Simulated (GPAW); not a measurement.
Runs of GPAW 26.7.0 on PbO (Litharge). Symmetry: P4/nmm, No. 129, tetragonal system. Conventional cell: a = 3.990 Å, b = 3.990 Å, c = 5.010 Å, α = 90.00°, β = 90.00°, γ = 90.00°. Pb (site symmetry 4mm) has 4 O at 2.33 Å as nearest neighbours. O (site symmetry -4m2) has 4 Pb at 2.33 Å as nearest neighbours. 

```csv
task,level,potentials or basis,cell,k mesh,cutoff (eV),smearing,maxiter,optimizer,fmax,max steps,target pressure,mesh quality,gap on the mesh (eV),pressure (GPa),largest force (eV/Å)
single point,LDA,"the program's PAW data sets (release 1.2.1) made for this functional, pw",as given,6 × 6 × 5,600,fermi-dirac 0.05 eV,120,-,-,-,-,not flagged,(b),(c),0.67
relaxation of cell and atoms,PBEint,"PAW data sets generated in the run's folder for this functional, pw",relaxed to 20 GPa,4 × 4 × 4,800,fermi-dirac 0.05 eV,150,FIRE,0.05 eV/Å,100,20 GPa,coarse,0.33,20.2,0.05
dielectric tensor,PBE,"GPAW PAW data sets (gpaw-data 1.2.1), pw",as given,6 × 6 × 5,550,fermi-dirac 0.001 eV,150,-,-,-,-,not flagged,(a),-,-
single point,PBE,"GPAW PAW data sets (gpaw-data 1.2.1), pw",as given,5 × 5 × 4,650,fermi-dirac 0.05 eV,120,-,-,-,-,not flagged,1.59,1.2,0.08
```

Alike in all rows: no spin polarisation.

Question: Estimate the missing entries.

Answer: (a) 1.12; (b) 1.10; (c) -6.6.

Caveats: spin-orbit coupling is left out, which as a rule narrows the gap of such compounds by several tenths of an eV; an odd mesh through Γ misses points on the zone boundary, where band edges often lie (some runs); the cutoff is short for stress and forces, so pressures can be off by a GPa or more (some runs); the real-space grid changes only in steps as the cell moves (some runs); the long-wavelength limit can be off by a per cent or two (some runs).

A k mesh can miss the band edges, and the runs leave out spin-orbit coupling on Pb.

Time and hardware: 4 timed runs behind this (inputs of 4 atoms) needed 27 s to 17 min of wall time each, on one thread of various Intel Xeon processors. Of these: LDA single point, 27 s; PBE single point, 85 s; PBEint cell relaxation, 17 min. The times give a sense of scale, and aren't a controlled comparison. The hosts were shared with other jobs.
